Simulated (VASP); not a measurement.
The system is GaAs.

```xyz
2
Lattice="2.6751 0.0000 0.0000 0.0000 5.2695 0.0000 0.0000 0.0000 2.8221" Properties=species:S:1:pos:R:3 pbc="T T T"
As    0.0000    0.0000    0.0017
Ga    0.0000    2.6347    1.8326
```

Measurements of this composition are mostly on another form, of space group No. 216.

| Item | Value |
| --- | --- |
| Program | VASP 6.6.1 |
| Task | single point |
| Functional | PBEsol |
| Potentials or basis | VASP PAW PBE potentials, release 64 (As, Ga_h) |
| Cutoff | 1400 eV |
| k mesh | 14 × 8 × 14 |
| Occupations | gaussian, width 0.05 eV |
| Spin | no spin polarisation |

On this cell: pressure -3.4 GPa; largest force 0.046 eV/Å; band gap on the k mesh none (metal or under the smearing width).

The same run follows on a disturbed copy (grid = ENCUT=1400 k=14x8x14 ISMEAR=0 SIGMA=0.05 PREC=Accurate EDIFF=1e-08 LREAL=False ADDGRID=False LASPH=True; atoms moved at random, drawn with an rms of 0.1 Å):

```xyz
2
Lattice="2.6751 0.0000 0.0000 0.0000 5.2695 0.0000 0.0000 0.0000 2.8221" Properties=species:S:1:pos:R:3 pbc="T T T"
As    0.0378    0.0139   -0.1019
Ga   -0.0066    2.6225    1.8029
```

Problem. What changes?

Solution. The energy (extrapolated to zero smearing) moves by -1.2 meV/atom; pressure -3.3 GPa; largest force 0.068 eV/Å; band gap on the k mesh none (metal or under the smearing width).

Forces on the atoms (eV/Å):
```
As  -0.015 -0.051 -0.042
Ga   0.015  0.051  0.042
```

Stress tensor (GPa, compression positive):
```
-4.02  0.00  0.03
 0.00 -2.70 -0.13
 0.03 -0.13 -3.22
```

Caveats: the PAW data sets were made with another functional, which shifts forces and pressure a little.

Time and hardware: of two timed runs behind this (PBEsol single point; inputs of 2 atoms), the shorter took 5.8 min of wall time and the longer 15 min, on one MPI rank of Intel Xeon 6975P-C (Granite Rapids). Launch command: `mpirun -np 1 vasp_std > vasp.out`. The hosts were shared with other jobs, which can slow a run.
